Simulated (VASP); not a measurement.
# CsH (Fm-3m) in VASP: notebook

Runs on CsH. Level: PBE. Tasks: single point.

Everything below comes from runs of VASP 6.6.1. Logs are shortened: lines on timing, memory, paths and dates and some standing lists are left out, and cuts for length are marked.

### Step 1. The crystal as given

The structure is cubic, space group Fm-3m (No. 225). The conventional cell has a = 6.433 Å, b = 6.433 Å, c = 6.433 Å, α = 90.00°, β = 90.00°, γ = 90.00°. Cs (site symmetry m-3m) is surrounded by 6 H at 3.22 Å. H (site symmetry m-3m) is surrounded by 6 Cs at 3.22 Å.

### Step 2. Single point, PBE, non-collinear spin, zero start, spin-orbit coupling

Contents of INCAR:

```
PREC     = Accurate       # precision mode
ENCUT    = 520            # plane-wave cutoff, eV
EDIFF    = 1E-6           # SCF threshold, eV
ISMEAR   = 0              # smearing method
SIGMA    = 0.02           # smearing width, eV
LREAL    = F              # projectors in reciprocal space
LASPH    = T              # aspherical terms in the spheres
NELM     = 150            # most SCF steps
ALGO     = Fast           # electronic algorithm
ISIF     = 2              # what is computed and relaxed
LWAVE    = F              # write WAVECAR
LCHARG   = F              # write CHGCAR
LNONCOLLINEAR= T              # non-collinear magnetism
MAGMOM   = 0 0 0 0 0 0    # initial moments
LORBIT   = 11             # projections on sites
LSORBIT  = T              # spin-orbit coupling
GGA_COMPAT= F            
LORBMOM  = T            
GGA      = PE             # functional
NBANDS   = 22             # bands
```

Contents of KPOINTS:

```
regular mesh
0
Gamma
  8 8 8
```

Contents of POSCAR:

```
CsH
1.0
    0.0000000000      3.2165043114      3.2165043114
    3.2165043114      0.0000000000      3.2165043114
    3.2165043114      3.2165043114      0.0000000000
Cs H
1 1
Direct
    0.0000000000      0.0000000000      0.0000000000
    0.5000000000      0.5000000000      0.5000000000
```

Potentials or basis: VASP PAW PBE potentials, release 64 (Cs_sv, H).

Command:

```
$ cat potpaw_PBE.64/Cs_sv/POTCAR potpaw_PBE.64/H/POTCAR > POTCAR
$ mpirun -np 1 vasp_ncl > vasp.out
```

OUTCAR:

```text
PREC = Accurate
   ENCUT = 520
   EDIFF = 1E-6
   ISMEAR = 0
   LREAL = F
   LASPH = T
   NELM = 150
   ISIF = 2
   LNONCOLLINEAR = T
   LORBIT = 11
   LSORBIT = T
   GGA = PE

 ion  position               nearest neighbor table
   1  0.000  0.000  0.000-
   2  0.500  0.500  0.500-

  LATTYP: Found a face centered cubic cell.
 ALAT       =     6.4330086228

  Lattice vectors:

 A1 = (   0.0000000000,   3.2165043114,   3.2165043114)
 A2 = (   3.2165043114,   0.0000000000,   3.2165043114)
 A3 = (   3.2165043114,   3.2165043114,   0.0000000000)

Analysis of symmetry for initial positions (statically):
=====================================================================
 Subroutine PRICEL returns:
 Original cell was already a primitive cell.

 Routine SETGRP: Setting up the symmetry group for a
 face centered cubic supercell.

 Subroutine GETGRP returns: Found 48 space group operations
 (whereof 48 operations were pure point group operations)
 out of a pool of 48 trial point group operations.

The static configuration has the point symmetry O_h .

Analysis of symmetry for dynamics (positions and initial velocities):
=====================================================================
 Subroutine PRICEL returns:
 Original cell was already a primitive cell.

 Routine SETGRP: Setting up the symmetry group for a
 face centered cubic supercell.

 Subroutine GETGRP returns: Found 48 space group operations
 (whereof 48 operations were pure point group operations)
 out of a pool of 48 trial point group operations.

The dynamic configuration has the point symmetry O_h .

Analysis of structural, dynamic, and magnetic symmetry:
=====================================================================
 Subroutine PRICEL returns:
 Original cell was already a primitive cell.

 Routine SETGRP: Setting up the symmetry group for a
 face centered cubic supercell.

 Subroutine GETGRP returns: Found 48 space group operations
 (whereof 48 operations were pure point group operations)
 out of a pool of 48 trial point group operations.

The overall configuration has the point symmetry O_h .

 Subroutine INISYM returns: Found 48 space group operations
 (whereof 48 operations are pure point group operations),
 and found     1 'primitive' translations

----------------------------------------------------------------------------------------

                                     Primitive cell

  volume of cell :      66.5553

  direct lattice vectors                    reciprocal lattice vectors
     0.000000000  3.216504311  3.216504311    -0.155448260  0.155448260  0.155448260
     3.216504311  0.000000000  3.216504311     0.155448260 -0.155448260  0.155448260
     3.216504311  3.216504311  0.000000000     0.155448260  0.155448260 -0.155448260

  length of vectors
     4.548824021  4.548824021  4.548824021     0.269244285  0.269244285  0.269244285

  position of ions in fractional coordinates (direct lattice)
     0.000000000  0.000000000  0.000000000
     0.500000000  0.500000000  0.500000000

  ion indices of the primitive-cell ions
   primitive index   ion index
                 1           1
                 2           2

----------------------------------------------------------------------------------------

 KPOINTS: regular mesh

Automatic generation of k-mesh.
 Grid dimensions read from file:
 generate k-points for:    8    8    8

 Generating k-lattice:

  Cartesian coordinates                     Fractional coordinates (reciprocal lattice)
    -0.019431033  0.019431033  0.019431033     0.125000000  0.000000000  0.000000000
     0.019431033 -0.019431033  0.019431033     0.000000000  0.125000000  0.000000000
     0.019431033  0.019431033 -0.019431033     0.000000000  0.000000000  0.125000000

  Length of vectors
     0.033655536  0.033655536  0.033655536

  Shift w.r.t. Gamma in fractional coordinates (k-lattice)
     0.000000000  0.000000000  0.000000000

 Subroutine IBZKPT returns following result:
 ===========================================

 Found     29 irreducible k-points:

 Following reciprocal coordinates:
            Coordinates               Weight
  0.000000  0.000000  0.000000      1.000000
  0.125000  0.000000  0.000000      8.000000
  0.250000  0.000000  0.000000      8.000000
  0.375000  0.000000  0.000000      8.000000
[... 55 lines left out ...]
   EFERMI_NEDOS =   21; number of points for ismear=-14 and -15
   IALGO  =     68    algorithm
   IMIX   =      4    mixing-type and parameters
     AMIX     =   0.40;   BMIX     =  1.00
     AMIX_MAG =   1.60;   BMIX_MAG =  1.00
  volume/ion in A,a.u.               =      33.28       224.57
  Fermi-wavevector in a.u.,A,eV,Ry     =   0.870323  1.644673 10.305909  0.757463
  Thomas-Fermi vector in A             =   1.989272
   LORBIT       =     11    0 simple, 1 ext, 2 COOP (PROOUT), +10 PAW based schemes
   GGA     = PE    functional components
   LHFCALC =     F    Hartree Fock is set to
   AEXX    =    0.0000 exact exchange contribution
   IVDW    =     0    specifies the selected vdW correction
   LEPSILON=     F    determine dielectric tensor
   LRPA    =     F    only Hartree local field effects (RPA)
 RMM-DIIS sequential band-by-band and
 Gauss-broadening in eV      SIGMA  =   0.02
  energy-cutoff  :      520.00
  volume of cell :       66.56
 maximum number of plane-waves:      3624
 NGX is ok and might be reduce to    36
   NGX = 17   NGY = 17   NGZ = 17

 number of electron      10.0000000 magnetization       0.0000000      0.0000000      0.0000000

 number of electron      10.0000000 magnetization      -0.0000000      0.0000000     -0.0000000

 number of electron      10.0000000 magnetization      -0.0000000     -0.0000000     -0.0000000

 number of electron      10.0000000 magnetization       0.0000000      0.0000000     -0.0000000

 Free energy of the ion-electron system (eV)
  ---------------------------------------------------
  ext. energy  EPLUGINS =         0.00000000
  ---------------------------------------------------
  free energy    TOTEN  =        -4.71418000 eV

  energy without entropy =       -4.71418000  energy(sigma->0) =       -4.71418000

 E-fermi :   0.0815     XC(G=0):  -7.1134

 val. band max:       -0.0098528139   @ k =   0.5000   0.0000   0.0000
 cond. band min:       2.3250227686   @ k =   0.5000   0.0000   0.0000
 fundamental gap:      2.3348755825
 Fermi energy:         0.0815386202

 k-point     1 :       0.0000    0.0000    0.0000
  band No.  band energies     occupation
      1     -21.4410      1.00000
      2     -21.4410      1.00000
      3      -9.0424      1.00000
      4      -9.0424      1.00000
      5      -7.4137      1.00000
      6      -7.4137      1.00000
[... 589 lines left out ...]
     21       9.0541      0.00000
     22       9.1924      0.00000

 [... further k-points ...]

------------------------ aborting loop because EDIFF is reached ----------------------------------------

  FORCE on cell =-STRESS in cart. coord.  units (eV):
  Direction    XX          YY          ZZ          XY          YZ          ZX
  --------------------------------------------------------------------------------------
  -------------------------------------------------------------------------------------
  Total        0.0016079      0.0016079      0.0016079     -0.0000000     -0.0000000     -0.0000000
  in kB        0.0387065      0.0387065      0.0387065     -0.0000000     -0.0000000     -0.0000000
  external PRESSURE =       0.0387065 kB  Pullay stress =       0.0000000 kB

 VOLUME and BASIS-vectors are now :
 -----------------------------------------------------------------------------
  energy-cutoff  :      520.00
  volume of cell :       66.56
      direct lattice vectors                 reciprocal lattice vectors
     0.000000000  3.216504311  3.216504311    -0.155448260  0.155448260  0.155448260
     3.216504311  0.000000000  3.216504311     0.155448260 -0.155448260  0.155448260
     3.216504311  3.216504311  0.000000000     0.155448260  0.155448260 -0.155448260

 POSITION                                       TOTAL-FORCE (eV/Angst)
 -----------------------------------------------------------------------------------
      0.00000      0.00000      0.00000         0.000000      0.000000      0.000000
      3.21650      3.21650      3.21650        -0.000000     -0.000000     -0.000000
 -----------------------------------------------------------------------------------
    total drift:                                0.000000      0.000000      0.000000

  FREE ENERGIE OF THE ION-ELECTRON SYSTEM (eV)
  ---------------------------------------------------
  free  energy   TOTEN  =        -4.7141799963 eV

  energy  without entropy=       -4.7141799963  energy(sigma->0) =       -4.71418000

 orbital moment (x)

 # of ion     p       d       tot
 ----------------------------------------
  1         0.000  -0.000  -0.000
  2         0.000   0.000   0.000
 ----------------------------------------
            0.000  -0.000  -0.000

 orbital moment (y)

 # of ion     p       d       tot
 ----------------------------------------
  1         0.000  -0.000  -0.000
  2         0.000   0.000   0.000
 ----------------------------------------
            0.000  -0.000  -0.000

 orbital moment (z)

 # of ion     p       d       tot
 ----------------------------------------
  1         0.000   0.000   0.000
  2         0.000   0.000   0.000
 ----------------------------------------
            0.000   0.000   0.000

 Spin-Orbit-Coupling matrix elements

 Ion:    1  E_soc:     -0.3263228
 l=   1
     0.0000000    -0.0543804    -0.0543804
    -0.0543804     0.0000000    -0.0543804
    -0.0543804    -0.0543804     0.0000000
 l=   2
     0.0000000    -0.0000002     0.0000000    -0.0000002    -0.0000065
    -0.0000002     0.0000000    -0.0000049    -0.0000002    -0.0000016
     0.0000000    -0.0000049     0.0000000    -0.0000049     0.0000000
    -0.0000002    -0.0000002    -0.0000049     0.0000000    -0.0000016
    -0.0000065    -0.0000016     0.0000000    -0.0000016     0.0000000
 l=   3
     0.0000000     0.0000000     0.0000000     0.0000000     0.0000000     0.0000000     0.0000000
     0.0000000     0.0000000     0.0000000     0.0000000     0.0000000     0.0000000     0.0000000
     0.0000000     0.0000000     0.0000000     0.0000000     0.0000000     0.0000000     0.0000000
     0.0000000     0.0000000     0.0000000     0.0000000     0.0000000     0.0000000     0.0000000
     0.0000000     0.0000000     0.0000000     0.0000000     0.0000000     0.0000000     0.0000000
     0.0000000     0.0000000     0.0000000     0.0000000     0.0000000     0.0000000     0.0000000
     0.0000000     0.0000000     0.0000000     0.0000000     0.0000000     0.0000000     0.0000000

 Ion:    2  E_soc:     -0.0000000
 l=   1
     0.0000000    -0.0000000    -0.0000000
    -0.0000000     0.0000000    -0.0000000
    -0.0000000    -0.0000000     0.0000000
 l=   2
     0.0000000     0.0000000     0.0000000     0.0000000     0.0000000
     0.0000000     0.0000000     0.0000000     0.0000000     0.0000000
     0.0000000     0.0000000     0.0000000     0.0000000     0.0000000
     0.0000000     0.0000000     0.0000000     0.0000000     0.0000000
     0.0000000     0.0000000     0.0000000     0.0000000     0.0000000
 l=   3
     0.0000000     0.0000000     0.0000000     0.0000000     0.0000000     0.0000000     0.0000000
     0.0000000     0.0000000     0.0000000     0.0000000     0.0000000     0.0000000     0.0000000
     0.0000000     0.0000000     0.0000000     0.0000000     0.0000000     0.0000000     0.0000000
     0.0000000     0.0000000     0.0000000     0.0000000     0.0000000     0.0000000     0.0000000
     0.0000000     0.0000000     0.0000000     0.0000000     0.0000000     0.0000000     0.0000000
     0.0000000     0.0000000     0.0000000     0.0000000     0.0000000     0.0000000     0.0000000
     0.0000000     0.0000000     0.0000000     0.0000000     0.0000000     0.0000000     0.0000000

 total charge

# of ion       s       p       d       tot
------------------------------------------
    1        1.839   4.697   0.032   6.569
    2        0.486   0.000   0.000   0.486
--------------------------------------------------
tot          2.325   4.697   0.032   7.055

 magnetization (x)

# of ion       s       p       d       tot
------------------------------------------
    1        0.000   0.000   0.000   0.000
    2        0.000  -0.000   0.000   0.000
--------------------------------------------------
tot          0.000   0.000   0.000   0.000

 magnetization (y)

# of ion       s       p       d       tot
------------------------------------------
    1        0.000  -0.000   0.000   0.000
    2        0.000   0.000   0.000   0.000
--------------------------------------------------
tot          0.000  -0.000   0.000   0.000

 magnetization (z)

# of ion       s       p       d       tot
------------------------------------------
    1        0.000   0.000   0.000   0.000
    2        0.000   0.000   0.000   0.000
--------------------------------------------------
tot          0.000   0.000   0.000   0.000
```

Run time: 2.2 min. Hardware: 1 thread of Intel Xeon Platinum 8488C (Sapphire Rapids), shared host; peak memory 0.4 GiB.

What came out:

| Quantity | Value |
| --- | --- |
| Free energy | -4.7142 eV |
| Pressure | 0.0 GPa |
| Net moment | 0.00 μB per cell |
| Valence electrons inside the program's atomic spheres | Cs 6.57; H 0.49 |

Moments on the atoms (μB; x, y, z):
```
Cs  0.00 0.00 0.00
H   0.00 0.00 0.00
```

### Step 3. Single point, PBE

This run uses another cell than the first one, of 32.40 Å³/atom, 0.974 times its volume.

Contents of INCAR:

```
SYSTEM = CsH
ALGO = Normal
EDIFF = 1E-6
ENCUT = 520
GGA = PE
ISIF = 2
ISMEAR = 0
LASPH = .TRUE.
LCHARG = .FALSE.
LREAL = .FALSE.
LWAVE = .FALSE.
NBANDS = 12
NELM = 60
PREC = Accurate
SIGMA = 0.1
```

Contents of KPOINTS:

```
k-points
0
G
  6 6 6
  0 0 0
```

Contents of POSCAR:

```
CsH
1.0
    0.0000000000      3.1880000000      3.1880000000
    3.1880000000      0.0000000000      3.1880000000
    3.1880000000      3.1880000000      0.0000000000
Cs H
1 1
Direct
    0.0000000000      0.0000000000      0.0000000000
    0.5000000000      0.5000000000      0.5000000000
```

Potentials or basis: VASP PAW PBE potentials, release 64 (Cs_sv, H).

Command:

```
$ cat potpaw_PBE.64/Cs_sv/POTCAR potpaw_PBE.64/H/POTCAR > POTCAR
$ mpirun -np 1 vasp_std > vasp.out
```

Wall time 14 s (1 thread of Intel Xeon Platinum 8488C (Sapphire Rapids), shared host); peak memory 0.2 GiB.

It converged, with:

```
Free energy            : -4.5496 eV
Pressure               : 0.3 GPa
Band gap on the k mesh : 2.31 eV, direct
```

Levels at points of the mesh, in eV from the valence-band top:
| k point | band 2 | band 3 | band 4 | band 5 | band 6 | band 7 | band 8 | band 9 |
| --- | --- | --- | --- | --- | --- | --- | --- | --- |
| (0.00, 0.00, 0.00) | -7.90 | -7.90 | -7.90 | -1.70 | 5.23 | 5.23 | 5.23 | 5.88 |
| (0.50, 0.00, 0.00) | -8.72 | -7.99 | -7.99 | 0.00 | 2.31 | 4.78 | 4.78 | 7.43 |
| (0.50, 0.50, 0.00) | -8.60 | -8.16 | -8.16 | -1.15 | 3.20 | 5.71 | 7.98 | 8.39 |

Caveat: spin-orbit coupling is left out, which moves the levels of the heavy elements.

### Step 4. Single point, PBE (cell and atoms relaxed tightly for response)

Contents of INCAR:

```
SYSTEM = CsH
PREC = Accurate
ENCUT = 520
EDIFF = 1E-6
ISMEAR = 0
SIGMA = 0.01
LREAL = .False.
LASPH = .True.
NELM = 60
ALGO = Normal
ISIF = 2
LWAVE = .False.
LCHARG = .True.
GGA = PE
LELF = .True.
LVHAR = .True.
NBANDS = 12
```

Contents of KPOINTS:

```
Automatic mesh
0
Gamma
  8 8 8
  0 0 0
```

Contents of POSCAR:

```
CsH
1.0
    0.0000000000      3.2165042859      3.2165042859
    3.2165042859      0.0000000000      3.2165042859
    3.2165042859      3.2165042859      0.0000000000
Cs H
1 1
Direct
    0.0000000000      0.0000000000      0.0000000000
    0.5000000000      0.5000000000      0.5000000000
```

Command:

```
$ cat potpaw_PBE.64/Cs_sv/POTCAR potpaw_PBE.64/H/POTCAR > POTCAR
$ mpirun -np 1 vasp_std > vasp.out
```

Wall time 50 s (1 thread of Intel Xeon Platinum 8175M at 2.50GHz (Skylake/Cascade Lake), shared host); peak memory 0.2 GiB.

It converged, with:

| Item | Value |
| --- | --- |
| Free energy | -4.5516 eV |
| Pressure | 0.0 GPa |
| Band gap on the k mesh | 2.34 eV, direct |

Levels at points of the mesh, in eV from the valence-band top:
```csv
k point,band 3,band 4,band 5,band 6,band 7,band 8
"(0.00, 0.00, 0.00)",-7.92,-7.92,-1.65,5.23,5.23,5.23
"(0.50, 0.00, 0.00)",-8.00,-8.00,0.00,2.34,4.79,4.79
"(0.50, 0.50, 0.00)",-8.17,-8.17,-1.08,3.24,5.61,7.86
```

Caveat: spin-orbit coupling is left out, which moves the levels of the heavy elements. A k mesh can miss the band edges.

### Step 5. Overview

```tsv
spin	cell	k mesh	smearing	gap on the mesh (eV)	pressure (GPa)
non-collinear, zero start, SOC	Fm-3m, 33.28 Å³/atom	8 × 8 × 8	gaussian 0.02 eV	-	0.0
off	Fm-3m, 32.4 Å³/atom	6 × 6 × 6	gaussian 0.1 eV	2.31	0.3
off	cell and atoms relaxed tightly for response	8 × 8 × 8	gaussian 0.01 eV	2.34	0.0
```

Alike in all rows: task single point; level PBE; potentials or basis VASP PAW PBE potentials, release 64 (Cs_sv, H); cutoff (eV) 520.

Caveats: spin-orbit coupling is left out, which moves the levels of the heavy elements (some runs).

Absolute energies hang on the potentials; compare differences alone.
